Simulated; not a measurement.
# MnAu (P4/mmm): further runs, part 2 of 2

## 4. Single point, r2SCAN, collinear spin, ferromagnetic start, 16.49 Å³/atom (volume scaled by 0.98)

Contents of input.yaml:

```yaml
crystal:
  lattice:
    - [3.1673235162, 0.0, 0.0]
    - [0.0, 3.1673235162, 0.0]
    - [0.0, 0.0, 3.287648485]
  atoms:
    - { symbol: Au, position: [0.0, 0.0, 0.0] }
    - { symbol: Mn, position: [0.5, 0.5, 0.5], spin: 4.0 }
hamiltonian:
  xc: r2scan
  pseudopotentials: { kind: paw }
magnetization:
  spin_polarized: true
kpoints:
  mp_grid: { grid: [8, 8, 8] }
scf:
  occupations: { method: fermi_dirac, width: 0.05 }
output:
  forces: true
  stress: true
  eigenvalues: true
  write_density: true
  write_potential: true
  elf: true
  volumetric_format: npy
```

Launch:

```
> dft run input.yaml --threads 2 --pin off --max-ram 5632MiB --backend cpu --events-out ev --progress --plain --runs-dir out
```

It took 29 s on 2 threads of Intel Xeon at 2.50GHz (Skylake/Cascade Lake), shared host; peak memory 0.51 GiB.

Results (log left out):

* Free energy: -17068.0730 eV
* Pressure: 0.7 GPa
* Band gap on the k mesh: none (metal or under the smearing width)
* Net moment: 4.32 μB per cell
* Absolute moment: 4.55 μB per cell
* Site moments: Au +0.08; Mn +4.19 μB

Caveat: the magnetic or orbital state may not be the lowest; the PAW data sets come from PBE, with cores solved anew for the run's functional, which leaves a small shift of forces and pressure.

## 5. Single point, r2SCAN, collinear spin, ferromagnetic start, 16.83 Å³/atom

input.yaml, as its differences from that of step 4:

```diff
@@ -2,5 +2,5 @@
   lattice:
-    - [3.1673235162, 0.0, 0.0]
-    - [0.0, 3.1673235162, 0.0]
-    - [0.0, 0.0, 3.287648485]
+    - [3.188725, 0.0, 0.0]
+    - [0.0, 3.188725, 0.0]
+    - [0.0, 0.0, 3.309863]
   atoms:
@@ -21,5 +21 @@
   eigenvalues: true
-  write_density: true
-  write_potential: true
-  elf: true
-  volumetric_format: npy
```

Launch:

```
> dft run input.yaml --threads 2 --pin off --max-ram 5632MiB --backend cpu --events-out ev --progress --plain --runs-dir out
```

Run time: 33 s. Hardware: 2 threads of Intel Xeon at 2.50GHz (Skylake/Cascade Lake), shared host; peak memory 0.51 GiB.

It converged, with:

```
Free energy            : -17068.0708 eV
Pressure               : -1.7 GPa
Band gap on the k mesh : none (metal or under the smearing width)
Net moment             : 4.34 μB per cell
Absolute moment        : 4.58 μB per cell
Site moments           : Au +0.07; Mn +4.22 μB
```

Caveat: the magnetic or orbital state may not be the lowest; the PAW data sets come from PBE, with cores solved anew for the run's functional, which leaves a small shift of forces and pressure.

## 6. Single point, r2SCAN, collinear spin, ferromagnetic start, 17.16 Å³/atom (volume scaled by 1.02)

input.yaml, as its differences from that of step 5:

```diff
@@ -2,5 +2,5 @@
   lattice:
-    - [3.188725, 0.0, 0.0]
-    - [0.0, 3.188725, 0.0]
-    - [0.0, 0.0, 3.309863]
+    - [3.2098429995, 0.0, 0.0]
+    - [0.0, 3.2098429995, 0.0]
+    - [0.0, 0.0, 3.3317832613]
   atoms:
@@ -21 +21,5 @@
   eigenvalues: true
+  write_density: true
+  write_potential: true
+  elf: true
+  volumetric_format: npy
```

Potentials or basis: built-in PAW.

Launch:

```
> dft run input.yaml --threads 2 --pin off --max-ram 5632MiB --backend cpu --events-out ev --progress --plain --runs-dir out
```

It took 36 s on 2 threads of Intel Xeon at 2.50GHz (Skylake/Cascade Lake), shared host; peak memory 0.52 GiB.

The run converged. Its results:

| Item | Value |
| --- | --- |
| Free energy | -17068.0589 eV |
| Pressure | -3.9 GPa |
| Band gap on the k mesh | none (metal or under the smearing width) |
| Net moment | 4.36 μB per cell |
| Absolute moment | 4.60 μB per cell |
| Site moments | Au +0.06; Mn +4.25 μB |

Caveat: the magnetic or orbital state may not be the lowest; the PAW data sets come from PBE, with cores solved anew for the run's functional, which leaves a small shift of forces and pressure.

## 7. Single point, r2SCAN, collinear spin, ferromagnetic start, 17.50 Å³/atom (volume scaled by 1.04)

input.yaml, as its differences from that of step 6:

```diff
@@ -2,5 +2,5 @@
   lattice:
-    - [3.2098429995, 0.0, 0.0]
-    - [0.0, 3.2098429995, 0.0]
-    - [0.0, 0.0, 3.3317832613]
+    - [3.2306867199, 0.0, 0.0]
+    - [0.0, 3.2306867199, 0.0]
+    - [0.0, 0.0, 3.3534188238]
   atoms:
@@ -21,5 +21 @@
   eigenvalues: true
-  write_density: true
-  write_potential: true
-  elf: true
-  volumetric_format: npy
```

Launch:

```
> dft run input.yaml --threads 2 --pin off --max-ram 5632MiB --backend cpu --events-out ev --progress --plain --runs-dir out
```

Run time: 34 s. Hardware: 2 threads of Intel Xeon at 2.50GHz (Skylake/Cascade Lake), shared host; peak memory 0.51 GiB.

It converged, with:

```yaml
Free_energy: -17068.0385 eV
Pressure: -5.8 GPa
Band_gap_on_the_k_mesh: none (metal or under the smearing width)
Net_moment: 4.39 μB per cell
Absolute_moment: 4.63 μB per cell
Site_moments: Au +0.06; Mn +4.28 μB
```

Caveat: the magnetic or orbital state may not be the lowest; the PAW data sets come from PBE, with cores solved anew for the run's functional, which leaves a small shift of forces and pressure.

## 8. Single point, r2SCAN, collinear spin, ferromagnetic start, 17.84 Å³/atom (volume scaled by 1.06)

input.yaml, as its differences from that of step 7:

```diff
@@ -2,5 +2,5 @@
   lattice:
-    - [3.2306867199, 0.0, 0.0]
-    - [0.0, 3.2306867199, 0.0]
-    - [0.0, 0.0, 3.3534188238]
+    - [3.2512648972, 0.0, 0.0]
+    - [0.0, 3.2512648972, 0.0]
+    - [0.0, 0.0, 3.3747787553]
   atoms:
@@ -21 +21,5 @@
   eigenvalues: true
+  write_density: true
+  write_potential: true
+  elf: true
+  volumetric_format: npy
```

Launch:

```
> dft run input.yaml --threads 2 --pin off --max-ram 5632MiB --backend cpu --events-out ev --progress --plain --runs-dir out
```

It took 35 s on 2 threads of Intel Xeon at 2.50GHz (Skylake/Cascade Lake), shared host; peak memory 0.52 GiB.

The run converged. Its results:

* Free energy: -17068.0107 eV
* Pressure: -7.4 GPa
* Band gap on the k mesh: none (metal or under the smearing width)
* Net moment: 4.41 μB per cell
* Absolute moment: 4.65 μB per cell
* Site moments: Au +0.06; Mn +4.31 μB

Caveat: the magnetic or orbital state may not be the lowest; the PAW data sets come from PBE, with cores solved anew for the run's functional, which leaves a small shift of forces and pressure.

## 9. Equation of state, r2SCAN, collinear spin, ferromagnetic start

Potentials or basis: built-in PAW.

This step only gathers the single runs of the series.

What came out:

* Equilibrium volume: 16.59 Å³/atom
* Bulk modulus at fixed shape and positions: 125 GPa
* Pressure derivative of the bulk modulus: 5.5

Energy against volume, from the lowest point:
```tsv
volume (Å³/atom)	energy (meV/atom)
15.818	15.12
16.154	4.43
16.491	0.00
16.827	1.11
17.164	7.06
17.500	17.26
17.837	31.16
```

Caveat: the magnetic or orbital state may not be the lowest; the cell was scaled at fixed shape and fractional positions, which overstates the stiffness of a crystal with free parameters, most of all of layers and chains; the PAW data sets were made with another functional, which shifts forces and pressure a little.

## 10. Phonons, PBE, collinear spin, ferromagnetic start

Contents of input.yaml:

```yaml
crystal:
  lattice:
    - [3.188725, 0.0, 0.0]
    - [0.0, 3.188725, 0.0]
    - [0.0, 0.0, 3.309863]
  atoms:
    - { symbol: Au, position: [0.0, 0.0, 0.0] }
    - { symbol: Mn, position: [0.5, 0.5, 0.5], spin: 4.0 }
hamiltonian:
  xc: pbe
  pseudopotentials: { kind: paw }
magnetization:
  spin_polarized: true
kpoints:
  mp_grid: { grid: [8, 8, 8] }
scf:
  occupations: { method: fermi_dirac, width: 0.05 }
phonons:
  method: dfpt
  qmesh: [2, 2, 2]
  temperatures: { t_max: 1000, t_step: 100 }
  qpath:
    path:
      - [[0.0, 0.0, 0.0], [0.0, 0.5, 0.0], [0.5, 0.5, 0.0], [0.0, 0.0, 0.0], [0.0, 0.0, 0.5], [0.0, 0.5, 0.5], [0.5, 0.5, 0.5], [0.0, 0.0, 0.5]]
      - [[0.0, 0.5, 0.0], [0.0, 0.5, 0.5]]
      - [[0.5, 0.5, 0.0], [0.5, 0.5, 0.5]]
    npoints: 8
```

Potentials or basis: built-in PAW.

Launch:

```
> dft run input.yaml --threads 2 --pin off --max-ram 5632MiB --backend cpu --events-out ev --progress --plain --runs-dir out
```

What it wrote:

```text
Warning: RAYON_NUM_THREADS=2 ignored (pool sized by the plan → 2); use --threads N
Engine: dft, x86_64-unknown-linux-gnu
Pseudopotentials: kind: paw
Pseudopotential: Au, paw, valence charge 19, recommended cutoff 420 eV (normal), Au.paw
Pseudopotential: Mn, paw, valence charge 15, recommended cutoff 420 eV (normal), Mn.paw
Functional definition: PBE
  parameter kappa = 0.804
  parameter beta = 0.06672455060314922
  exchange = pbe_x(kappa = kappa, mu = beta*pi^2/3)
  correlation = pbe_c(beta = beta)
Crystal: 2 atoms, lattice volume = 33.655 Å³
Basis set: ecut = 420 eV, 675 PW (Γ), exchange–correlation on 48×48×48 points (8 copies of the dense FFT grid, shifted against one another)
Bands: 23, of which v1, the nominal top of the filled ones, is band 17 counted from 1 (16 counted from 0)
[... 77 lines left out ...]
  k-point 2 ↑: bands = ["-88.9101", "-64.3922", "-40.3432", "-40.3202", "-40.3202", "-33.1466", "-33.1194", "-33.1194", "8.8699", "11.1900", "11.3328", "12.6393", "12.6393", "13.0872", "14.1433", "14.7612", "14.9038", "14.9038", "15.2079", "18.4676", "25.3912", "25.3912", "29.4074"]
  k-point 74 ↓: bands = ["-88.8257", "-60.1307", "-40.2527", "-40.2527", "-40.2475", "-28.9712", "-28.9712", "-28.9665", "11.3927", "11.4920", "11.4920", "14.0201", "14.1835", "15.8102", "15.8857", "15.8857", "19.2016", "19.2967", "20.0804", "23.7083", "23.7083", "23.9519", "24.0572"]
--- Phonons (Γ-DFPT): 4 representative perturbations + reference (Σ response iterations 12) ---
  ASR residual: 3.480e-4 → 0.000e0 eV/Å²; symmetrization residual: 6.397e-6 eV/Å²
  ASR residual per site (eV/Å²): 7.55e-5 3.48e-4
  Γ frequencies (cm⁻¹): 0.00 0.00 0.00 152.32 152.32 158.93
--- Phonons (arbitrary-q DFPT): 6 irreducible q on the 2×2×2 mesh ---
  q = [0.0000, 0.0000, 0.0000] (star 1, of the zone-centre solve; hermiticity 3.21e-6, symmetrization 1.37e-12): -0.00 0.00 0.00 152.32 152.32 158.93
  q = [0.0000, 0.0000, -0.5000] (star 1, 4 solved perturbations in 400 linear systems a pass and spin channel, the states on 125 of 512 k-point pairs; hermiticity 1.01e-13, symmetrization 6.17e-13): 64.37 64.37 84.20 153.88 153.88 189.19
  q = [0.0000, -0.5000, 0.0000] (star 2, 6 solved perturbations on 125 of 512 k-point pairs; hermiticity 9.29e-14, symmetrization 2.84e-14): 62.57 63.09 89.68 152.57 159.84 197.75
  q = [0.0000, -0.5000, -0.5000] (star 2, 6 solved perturbations on 125 of 512 k-point pairs; hermiticity 2.57e-6, symmetrization 2.88e-14): -17.27 15.73 54.76 134.69 181.15 186.03
  q = [-0.5000, -0.5000, 0.0000] (star 1, 4 solved perturbations in 400 linear systems a pass and spin channel, the states on 125 of 512 k-point pairs; hermiticity 3.46e-6, symmetrization 2.42e-12): 28.36 28.36 50.02 140.58 184.29 184.29
  q = [-0.5000, -0.5000, -0.5000] (star 1, 4 solved perturbations in 400 linear systems a pass and spin channel, the states on 125 of 512 k-point pairs; hermiticity 3.56e-13, symmetrization 3.29e-12): 60.18 71.35 71.35 160.00 164.72 164.72
  sum rule: each row above includes the acoustic sum rule's correction from the zone centre's row sums; it moved no ω² by more than (1.31 cm⁻¹)²
  mesh force constants: q→R imaginary residual 2.88e-17; ASR residual 3.480e-4 → 0.000e0 eV/Å²; symmetrization residual 2.220e-15 eV/Å²
  interpolated dispersion: 75 rows × 6 modes
  density of states and harmonic sums: on the 20×20×20 q-mesh, interpolated from the force constants of a 2×2×2 supercell (no non-analytic term)
  largest difference from the sums on the solved wave vectors: F 1.46e-1 eV, S 1.99e-4 and C_V 5.32e-5 eV/K
  zero-point energy: 0.040673 eV/cell   skipped modes (ω ≤ 0): 12, of them read as no rigid motion or as one in doubt: 9 (7.250e-3 modes/cell left out, lowest -17.27 cm⁻¹)   left out of the sums: 1.27e-3 of the cell's modes: C_V's classical limit lies that fraction below 3 k_B per atom; for a crystal, a wire or a layer, F and S can be off by more, and a phonons.interpolated_qmesh denser along its periods is the remedy for the sampling
```

Run time: 6.9 min. Hardware: 2 threads of Intel Xeon at 2.50GHz (Skylake/Cascade Lake), shared host; peak memory 0.86 GiB.

Results:

```
Free energy              : -17048.1589 eV
Band gap on the k mesh   : none (metal or under the smearing width)
Net moment               : 4.11 μB per cell
Absolute moment          : 4.27 μB per cell
Site moments             : Au +0.08; Mn +3.94 μB
Highest phonon frequency : 198 cm⁻¹
```

Phonon frequencies in cm⁻¹ (negative: imaginary):
```
                 q point            frequencies
   (0.000, 0.000, 0.000)      0 0 0 152 152 159
  (0.000, 0.000, -0.500)   64 64 84 154 154 189
  (0.000, -0.500, 0.000)   63 63 90 153 160 198
 (0.000, -0.500, -0.500)  -17 16 55 135 181 186
 (-0.500, -0.500, 0.000)   28 28 50 141 184 184
(-0.500, -0.500, -0.500)   60 71 71 160 165 165
```

Caveat: some modes are imaginary; the q mesh is small, so phonon branches between its points and thermal values are rough; some levels weren't fully converged. Spin-orbit coupling is left out, which matters for the levels of Au.
